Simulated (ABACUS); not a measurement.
# SnS2 (Berndtite-2T) under changes of volume

One of the cells (22.432 Å³/atom); the others are scaled copies at fixed shape and fractional positions:

```
Sn S
1.0
     3.63900    0.00000    0.00000
    -1.81950    3.15147    0.00000
     0.00000    0.00000    5.86800
Sn S
1 2
Direct
  0.00000 0.00000 0.00000
  0.66667 0.33333 0.75000
  0.33333 0.66667 0.25000
```

```yaml
Program: ABACUS 3.10.1
Functional: PBE
Potentials_or_basis: PseudoDojo NC SR 0.4.1 PBE standard
Cutoff: 1361 eV
Density_cutoff: 5442 eV
Basis: DZP LCAO (the cutoffs set its grid)
k_mesh: 8 × 8 × 5
Occupations: fermi-dirac, width 0.05 eV
Spin: no spin polarisation
```

```csv
volume (Å³/atom),energy over the lowest point (meV/atom),pressure (GPa),gap on the mesh (eV),largest force (eV/Å)
21.086,114.00,13.4,1.50,1.330
21.535,?,?,?,?
21.983,53.16,8.5,1.42,0.825
22.432,32.23,6.5,1.38,0.601
22.880,16.72,4.6,1.35,0.396
23.329,6.15,3.0,1.31,0.206
23.778,0.00,1.5,1.27,0.031
```

**Question.** What does the run at 21.535 Å³/atom give?

**Answer.** Energy over the lowest point 80.20 meV/atom; pressure 10.8 GPa; gap on the mesh 1.46 eV; largest force 1.067 eV/Å.

Worked out: A Birch-Murnaghan fit of order 3 (a polynomial in V^(-2/3)) to the other rows has its minimum at 24.27 Å³/atom, just outside them, with B0 = V·E''(V) = 69 GPa and B' = 4.6 at fixed shape and positions, which overstates the stiffness. It gives 80.17 meV/atom at 21.535 Å³/atom, against the run's 80.20, and -dE/dV = 10.8 GPa, against 10.8. A straight line through the other rows of the gap, of slope -1.89 eV per unit of ln V, gives 1.46 eV, against the run's 1.46.

Energies are extrapolated to zero smearing.

Caveats: the atomic orbitals were generated for these runs and aren't a published set; spin-orbit coupling is left out, which moves the levels of the heavy elements; an odd mesh through Γ misses points on the zone boundary, where band edges often lie; this functional lacks dispersion, which binds the layers, so the pressure and a relaxed spacing across them are unreliable; the basis of atomic orbitals isn't converged, which shifts pressures, moduli and gaps; forces of over 1 eV/Å show positions far from the minimum, so gaps and moduli don't describe the material at rest (some runs).

Run times: 7 timed runs behind this (PBE equation of state; inputs of 3 atoms) took 5.3 to 5.9 s of wall time each (median 5.5 s), on 4 MPI ranks of AMD EPYC 7B13 (Zen 3). Launch command: `OMP_NUM_THREADS=1 mpirun -np 4 abacus > log`. The hosts were shared with other jobs.
